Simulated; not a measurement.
# SrCuGe: how the free axis answers a strain

SrCuGe, P-6m2, a = 4.239 Å, c = 4.587 Å. The structure is a Materials Project entry; whether it is the stable form wasn't checked. The program: PBE, PAW, 420 eV, Γ-centred 12×12×10 mesh on 3 atoms, Gaussian smearing 0.10 eV; no spin polarisation. Series: biaxial strain in the a-b plane, c and atoms relaxed; x is the strain in per cent. y is the change of c in per cent of 4.587 Å.

| x (%) | y (%) |
| --- | --- |
| -4.5 | ? |
| -3.0 | 3.14 |
| -1.5 | 1.72 |
| 0.0 | 0.00 |
| 1.5 | -1.87 |
| 3.0 | -4.56 |
| 4.5 | -7.70 |

Fit y = c1 x + c2 x² to the other rows, say what c1 measures, and predict the missing y.

Least squares on the rows shown. y = −1.287 x − 0.08884 x². With no stress along c, c1 = −2C13/C33 = -1.287. With a term in x³ added, the coefficient of x becomes -1.195, 7 % less, which shows how far this figure hangs on the form. At x = -4.5 the fit asked for gives 3.99 %. The run gave 4.17 %, so the fit is 0.18 % too low, within twice the rms miss on the fitted rows (0.14 %).

Wall time of the runs with 3 atoms in the input, where recorded: PBE single point, 24 s; PBE cell relaxation (6 runs), 89 s to 2.4 min each. They ran on one thread (processor not recorded). The times give a sense of scale, and aren't a controlled comparison. The program was a development build.
